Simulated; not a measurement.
Space group Pm (No. 6). a = 5.083 Å, b = 3.151 Å, c = 5.455 Å, α = 90.00°, β = 90.04°, γ = 90.00°
```csv
atom,site,symmetry,x,y,z
Al,1b,m,0.5002,0.5000,0.1673
Al,1b,m,0.0007,0.5000,0.8350
Al,1a,m,0.0009,0.0000,0.3315
Ga,1a,m,0.4994,0.0000,0.6662
N,1a,m,0.1101,0.0000,0.6663
N,1b,m,0.1228,0.5000,0.1672
N,1b,m,0.6258,0.5000,0.8412
N,1a,m,0.6237,0.0000,0.3253
```

Equation of state of this Al3GaN4 structure (not necessarily the ground state), with shape and atoms relaxed at each volume where symmetry leaves them free. These are results of an electronic-structure code, DFT PBE, scalar-relativistic, plane waves, PAW, not measurements.

Cutoff 420 eV; k points 6×8×4 on the computed 8-atom cell (Γ-centred); Gaussian smearing, width 0.02 eV; no spin polarisation.

| V (Å³/atom) | E − E(largest V) (meV/atom) | P (GPa) | gap on mesh (eV) |
| --- | --- | --- | --- |
| 9.612 | 59.66 | 31.04 | 4.40 |
| 9.939 | 6.27 | 21.44 | 4.13 |
| 10.267 | -28.93 | 13.19 | 3.87 |
| 10.595 | -48.46 | 6.10 | 3.62 |
| 10.922 | -54.56 | 0.00 | 3.37 |
| 11.250 | -49.08 | -5.24 | 3.14 |
| 11.578 | -33.63 | -9.74 | 2.92 |
| 12.014 | 0.00 | -14.77 | 2.64 |

Question: Fit a third-order Birch–Murnaghan equation to E(V).

Answer: V0 = 10.92 Å³/atom, B0 = 188 GPa, B0' = 4.0.

Wall time of the runs with 8 atoms in the input, where recorded: PBE cell relaxation, 40 s on 4 threads of Arm Neoverse V1; PBE fixed-volume relaxation (7 runs), 57 to 79 s each on 2 threads of Intel Xeon at 2.5 GHz (Skylake/Cascade Lake). This isn't a like-for-like benchmark. The hosts were shared with other jobs. The program was a development build.
